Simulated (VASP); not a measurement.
Runs of VASP 6.6.1 on NbRu. It takes space group Pm-3m (No. 221, cubic). The conventional cell has a = 3.184 Å, b = 3.184 Å, c = 3.184 Å, α = 90.00°, β = 90.00°, γ = 90.00°. Ru (site symmetry m-3m) has 8 Nb at 2.76 Å as nearest neighbours. Around Nb (site symmetry m-3m) lie 8 Ru at 2.76 Å. 

```csv
task,level,potentials or basis,spin,U,cell,k mesh,cutoff (eV),smearing,k mesh for the DOS,LDAUTYPE,hund's J,other keys,gap on the mesh (eV),pressure (GPa)
single point,LDA,"VASP PAW LDA potentials, release 64 (Ru_sv_GW, Nb_sv_GW)",off,-,as given,8 × 8 × 8,550,gaussian 0.1 eV,-,-,-,-,none,-15.1
optical spectrum,PBE+D4+U,"VASP PAW PBE potentials, release 64 (Ru, Nb_pv)","SOC, no magnetisation","Nb d U = 3 eV, J = 0.9 eV, Ru d U = 3.5 eV, J = 0.9 eV",as given,6 × 6 × 6,500,methfessel-paxton 0.1 eV,-,1,0.9,-,-,-3.8
single point,RPBE,"VASP PAW PBE potentials, release 54 (Ru_pv, Nb_sv)",off,-,as given,8 × 8 × 8,520,gaussian 0.05 eV,-,-,-,-,none,(a)
relaxation of the atoms,PBE+rVV10+U,"VASP PAW PBE potentials, release 64 (Ru_pv, Nb_sv)",off,"Nb d U = 7 eV, J = 0.5 eV, Ru d U = 3 eV, J = 0.5 eV",atoms relaxed from: volume scaled by 0.88,8 × 8 × 8,520,methfessel-paxton 0.1 eV,-,2,0.5,IBRION = 2; POTIM = 0.8,none,46.4
```

Estimate the missing entries.

(a) 1.0.

Caveats: the U is typed as a test and isn't derived for this compound (some runs); so large a pressure means that the cell lies far from this level's equilibrium, or that cutoff or potentials fall short (some runs); spectra need much finer meshes, so this one isn't converged (some runs); independent-particle spectra lack excitons (some runs); the PAW data sets were made with another functional, which shifts forces and pressure a little (some runs); the relaxation stopped at its first step, so nothing moved (some runs); U without spin polarisation on a metal has little footing (some runs).

A k mesh can miss the band edges, and rows without SOC leave out spin-orbit coupling on Nb, Ru.

A gap of «none» marks a metal or a gap under the smearing width.

The runs don't all hold the same shells in valence.

Run times: 4 timed runs behind this (inputs of 2 atoms) took 15 s to 2.4 min of wall time each, on one MPI rank of Intel Xeon Platinum 8488C (Sapphire Rapids) or Intel Xeon Platinum 8559C (Emerald Rapids). Among them: RPBE single point, 15 s; LDA single point, 16 s. Launch command of the longest: `mpirun -np 1 vasp_ncl > vasp.out`. The times give a sense of scale, and aren't a controlled comparison. The hosts were shared with other jobs.
